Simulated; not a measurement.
Deforming Cu2Se

```
Cu Se
1.0
     0.00000    2.92000    2.92000
     2.92000    0.00000    2.92000
     2.92000    2.92000    0.00000
Cu Se
2 1
Direct
  0.75000 0.75000 0.75000
  0.50000 0.50000 0.50000
  0.00000 0.00000 0.00000
```

Atom numbers follow the list: Cu1, Cu2, Se3.

The cell comes from COD entry 9008064, which wasn't checked; take it as a given geometry. It is an old determination, and later ones may differ.

All numbers below come from an electronic-structure code, DFT, LDA, all-electron LAPW, scalar-relativistic.

Numerical set-up: a Γ-centred 12×12×12 k mesh, Fermi–Dirac smearing of 0.05 eV, basis error target 0.5 meV/atom, no spin polarisation.

The unchanged cell is at -10.07 GPa.

In a metal, stresses and small energies carry noise from the k mesh.

x, y and z are the Cartesian axes of the cell as listed; fractional coordinates follow a strain, and an engineering shear is twice the off-diagonal strain component.

(1) One change gave: energy change +2 meV/atom; stress change (xx, yy, zz, yz, xz, xy) 0.10, 0.10, 0.10, -0.68, -0.68, -0.68 GPa, compression positive; change of the force on Cu2 (0.047, 0.047, 0.047) eV/Å. Which change was it?
A. equal xy, yz and zx engineering shear strains of -2 %
B. equal xy, yz and zx engineering shear strains of +1 %
C. equal xy, yz and zx engineering shear strains of +2 %
D. equal xy, yz and zx engineering shear strains of -1 %

## Answers

(1) C. For equal xy, yz and zx engineering shear strains of -2 %: energy change +2 meV/atom; stress change (xx, yy, zz, yz, xz, xy) 0.11, 0.11, 0.11, 0.79, 0.79, 0.79 GPa, compression positive; change of the force on Cu2 (-0.057, -0.057, -0.057) eV/Å. For equal xy, yz and zx engineering shear strains of -1 %: energy change under 1 meV/atom; stress change (xx, yy, zz, yz, xz, xy) 0.03, 0.03, 0.03, 0.38, 0.38, 0.38 GPa, compression positive; change of the force on Cu2 (-0.027, -0.027, -0.027) eV/Å. For equal xy, yz and zx engineering shear strains of +1 %: energy change under 1 meV/atom; stress change (xx, yy, zz, yz, xz, xy) 0.03, 0.03, 0.03, -0.35, -0.35, -0.35 GPa, compression positive; change of the force on Cu2 (0.024, 0.024, 0.024) eV/Å.

Time and hardware: 5 timed runs behind this (inputs of 3 atoms) needed 1.8 to 2.2 min of wall time each (median 1.8 min), on one thread of Arm Neoverse V2 or Intel Xeon 6975P-C (Granite Rapids). Launch command: `dft run input.yaml --threads 1 --pin off --max-ram 4096MiB --backend cpu --events-out ev --progress --plain --runs-dir out`. The hosts were shared, so the times are rough. The program was a development build.
